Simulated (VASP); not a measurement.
# Settings for Si: self-consistent run

Si, P1 (no. 1), 4 atoms in the cell. PBE; PAW potentials Si (PBE set). VASP 6.6.1. The atoms are moved at random off their ideal places.

Wanted: energy within 1 meV/atom; forces within 0.005 eV/Å; pressure within 0.1 GPa.

POSCAR:
```
Si
1.0
    3.8313174605      0.0000000000      0.0000000000
   -1.9156587303      3.3180182508      0.0000000000
    0.0000000000      0.0000000000      6.3326220002
Si
4
Direct
    0.6699270000      0.3365310000      0.9377220000
    0.3388510000      0.6697410000      0.4365450000
    0.6692030000      0.3337620000      0.5662070000
    0.3322490000      0.6638230000      0.0628660000
```

## One numerical tag moved

| One numerical tag moved | Energy less reference (meV/atom) | Forces, largest deviation (eV/Å) | Pressure (GPa) | SCF iterations | Time (s) |
|---|---|---|---|---|---|
| default | 0.0 | 0.0000 | 1.37 | 13 | 51 |
| NBLK = 64 | 0.0 | 0.0000 | 1.37 | 13 | 52 |
| DEPER = 0.05 | 0.0 | 0.0000 | 1.37 | 14 | 65 |
| LCORR = F | 0.0 | 0.0003 | 1.37 | 13 | 52 |
| WEIMIN = 0.0 | 0.0 | 0.0000 | 1.37 | 13 | 51 |
| DEPER = 0.6 | 0.0 | 0.0000 | 1.37 | 13 | 51 |
| LASYNC = T | 0.0 | 0.0000 | 1.37 | 13 | 55 |
| EBREAK = 0.0001 | 0.0 | 0.0000 | 1.37 | 14 | 49 |
| LDIAG = F | 0.0 | 0.0000 | 1.37 | 14 | 62 |

## Question

For each series: keep the first row unless others stay within half of the tolerance and take at least 30 % less time, and then take the fastest.

## Answer

- one numerical tag moved: default

## The input

INCAR:
```
SYSTEM = Si
PREC = Accurate ; ENCUT = 520
EDIFF = 1E-7 ; ISMEAR = 0
SIGMA = 0.02 ; LREAL = .False.
LASPH = .True. ; ALGO = Normal
NELM = 100 ; ISIF = 2
LWAVE = .False. ; LCHARG = .False.
```

KPOINTS:
```
k-points
0
Gamma
  7 7 4
```

Commands:
```
cat potpaw_PBE.64/Si/POTCAR > POTCAR
mpirun -np 1 vasp_std > vasp.out
```

The chosen input took VASP 6.6.1 51 s on 1 core (Intel Xeon Platinum 8259CL @ 2.50GHz (Skylake/Cascade Lake)), a shared host.

## An input that fails: LMAXPAW = -1 without LASPH

It runs to its end, but against the unchanged starting input it is off by 3.5 meV/atom in the energy, 0.0020 eV/Å in the forces, 0.32 GPa in the pressure.

Changes against the starting input:
```
- LASPH = True
+ LASPH = False
+ LMAXPAW = -1
```
